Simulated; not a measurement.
## SCF settings study, Yb

Yb is taken in the coordinates of a database entry, unrelaxed (space group P6_3/mmc), 2 atoms in the cell. Forces or pressure are large there, so the entry is far from the computed equilibrium and may be faulty or of a sample under other conditions. Source: COD entry 1522989; the sample's temperature and pressure aren't taken into account, and it need not be the stable phase.

```yaml
crystal:
  lattice:
    - [3.01500, 0.00000, 0.00000]
    - [-1.50750, 2.61107, 0.00000]
    - [0.00000, 0.00000, 4.82300]
  atoms:
    - { symbol: Yb, position: [0.33333, 0.66667, 0.25000] }
    - { symbol: Yb, position: [0.66667, 0.33333, 0.75000] }
```

Site labels below count the atoms in this order, from 1.

All numbers below come from DFT, PBE, PAW, plane waves, scalar-relativistic.

```
Plane-wave cutoff : 420 eV
k-point mesh      : 12×12×7 (Γ-centred)
Occupations       : Fermi–Dirac smearing, 0.1 eV
Valence electrons : 48
Spin              : off
```

The starting density is a sum of atomic densities corrected by a trained network, so it is already close to self-consistency.

Spin–orbit coupling is left out, so orbital moments of the f shell are missing. A semilocal functional without U tends to delocalise d and f electrons. Spin is off, though the compound may be magnetic.

Command:
```sh
dft run input.yaml --threads 2 --pin off --max-ram 5120MiB --backend cpu --events-out ev --progress --plain --runs-dir out
```

Machine: 2 threads of Arm Neoverse V1, with other jobs on the host.

Each row changes the named settings. The search for lower states is off throughout, and rows that name a mixer don't switch to direct minimisation unless they say so. “A, then B” is a new run with the settings A changed by B. Counts include iterations that the program adds to test a close or to solve more bands, and some failed runs stop two short of their limit.

| settings | iteration limit | outcome | wall time (s) | result against the default run |
| --- | --- | --- | --- | --- |
| default SCF settings | default | converged in 7 iterations | 3.7 | reference |
| direct minimisation | 150 | converged in 5 iterations | 11 | the same free energy |
| linear mixing, β 0.5, no preconditioner | 100 | not converged after 100 iterations | 130 | cycles |
| linear mixing, β 0.5, no preconditioner, then Kerker preconditioner added | 100 | not converged after 100 iterations | 110 | cycles |
| linear mixing, β 0.5, no preconditioner, then a switch to direct minimisation allowed after 20 iterations, with a limit of 100 | 100 | converged in 26 iterations | 50 | the same free energy |
| linear mixing, β 0.5, no preconditioner, then mixing history raised to 8 | 100 | converged in 10 iterations | 4.3 | the same free energy |
| linear mixing, β 0.5, no preconditioner, then β lowered to 0.125 | 100 | converged in 45 iterations | 9.9 | the same free energy |
| Broyden, β 1.2, history 8 | 100 | input refused | 0.03 | invalid value for `scf.mixing.beta`: must be finite and in (0, 1]; got 1.2 |
| Broyden, β 1.2, history 8, then β lowered to 0.3 | 100 | converged in 12 iterations | 4.5 | the same free energy |
| Broyden, β 3.0, history 8 | 100 | input refused | 0.03 | invalid value for `scf.mixing.beta`: must be finite and in (0, 1]; got 3 |
| Broyden, β 3.0, history 8, then β lowered to 0.75 | 100 | converged in 12 iterations | 5.8 | the same free energy |
| linear mixing, β 0.4, Kerker | 100 | not converged after 100 iterations | 91 | cycles |
| k-point mesh 6x6x4 | 100 | converged in 7 iterations | 1.5 | free energy shifted by +5.0 meV/atom, pressure 35.6 GPa against 35.9 |
| Anderson, β 1.5, history 8 | 100 | input refused | 0.03 | invalid value for `scf.mixing.beta`: must be finite and in (0, 1]; got 1.5 |
| cutoff 60 eV | 100 | converged in 8 iterations | 0.78 | free energy shifted by +2303466 meV/atom, so these numbers say nothing of the material, pressure -10792.3 GPa against 35.9 |
| Anderson, β 1.0, history 4, no preconditioner | 100 | converged in 8 iterations | 4.2 | the same free energy |

With the default settings (MSR1 mixing, preconditioner Kerker) the run converges, with no gap on the k-mesh. At the default threshold and band count the same state takes 5 iterations at best (“direct minimisation”) and 45 at worst (“linear mixing, β 0.5, no preconditioner, then β lowered to 0.125”). 6 of 16 runs gave no result.
